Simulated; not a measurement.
# Co2N: a trial structure relaxed, part 4 of 4

Where does Co2N go from the start given, structure reported for this formula (Pnnm, No. 58)?

DFT PBE, scalar-relativistic, plane waves, PAW. Earlier steps stand in the parts before.

## Step 5: Changing settings: occupations.method cold, occupations.width 0.05, accuracy medium

input.yaml reads:

```yaml
crystal:
  lattice:
    - [4.2974875735, 0.0, 0.0]
    - [0.0, 4.5403445245, 0.0]
    - [0.0, 0.0, 2.8209522163]
  atoms:
    - { symbol: Co, position: [0.7276799797, 0.6782202844, 0.0] }
    - { symbol: Co, position: [0.2276799797, 0.8217797156, 0.5] }
    - { symbol: Co, position: [0.2723200203, 0.3217797156, 0.0] }
    - { symbol: Co, position: [0.7723200203, 0.1782202844, 0.5] }
    - { symbol: "N", position: [0.0, 0.0, 0.0] }
    - { symbol: "N", position: [0.5, 0.5, 0.5] }
basis:
  ecutwfc: 420
kpoints:
  mp_grid: { grid: [10, 8, 14] }
hamiltonian:
  xc: pbe
scf:
  occupations: { method: cold, width: 0.05 }
output:
  forces: true
  eigenvalues: true
  stress: true
relax:
  adjacent_minimum: "off"
  f_tol: 0.01
  max_steps: 80
  cell: { stress_tol: 0.05 }
accuracy: medium
```

Run with:

```console
> dft run input.yaml --threads 1 --pin off --max-ram 2560MiB --backend cpu --events-out ev --progress --plain --runs-dir out
```

Log, cut to the lines that bear on the results:

```text
Warning: RAYON_NUM_THREADS=1 ignored (pool sized by the plan → 1); use --threads N
[...]
Pseudopotentials: kind: paw
Pseudopotential: Co, paw, valence charge 17, recommended cutoff 420 eV (normal), Co.paw
Pseudopotential: N, paw, valence charge 5, recommended cutoff 420 eV (normal), N.paw
Functional definition: PBE
[...]
Crystal: 6 atoms, lattice volume = 55.043 Å³
[...]
  atoms:
    - { symbol: Co, position: [0.728630298045508, 0.6766574952332934, -4.1813479686600274e-36] }
    - { symbol: Co, position: [0.2286302980455081, 0.8233425047667065, 0.49999999999999994] }
    - { symbol: Co, position: [0.271369701954492, 0.32334250476670656, 2.6949904967889337e-35] }
    - { symbol: Co, position: [0.7713697019544918, 0.17665749523329344, 0.49999999999999994] }
    - { symbol: N, position: [1.2614372397155017e-20, 4.576864492809371e-20, 1.1350942398591067e-35] }
    - { symbol: N, position: [0.5, 0.5, 0.49999999999999994] }
```

Wall time 98 s (1 thread of Intel Xeon 6975P-C (Granite Rapids), shared host); peak memory 0.74 GiB.

| run | ending | energy change | pressure (GPa) | gap (eV) | force (eV/Å) | cycles | time |
| --- | --- | --- | --- | --- | --- | --- | --- |
| step 4 | converged | 0 | 0.0 | 0.00 | 0.00 | - | 1.8 min |
| variant | converged | +0.2 meV/atom (σ→0) | 0.0 | 0.00 | 0.00 | 30 | 98 s |

Changing the smearing hardly moves the energy: +0.2 meV/atom.

## Step 6: Results

This closing draws on all 4 parts. Changes of volume or cell count from the first structure of part 1.

Formation energies count from the elements, computed with the same settings in runs not shown here.

```
                          quantity                                                                      value
                              cell  a = 4.285 Å, b = 4.539 Å, c = 2.827 Å, α = 90.00°, β = 90.00°, γ = 90.00°
                       space group                                                              Pnnm (No. 58)
                            volume                                                               9.16 Å³/atom
                   gap on the mesh                                                               none (metal)
formation energy from the elements                                                             +0.090 eV/atom
```

**Reading.** The space group stayed Pnnm, and from the first guess the volume went from 9.52 to 9.16 Å³/atom. The formation energy of +0.09 eV/atom is positive, so the elements lie lower than this structure; another structure of the compound can lie lower. A spin-polarised run here lost its starting moments, which speaks against magnetism, though one start doesn't rule it out.
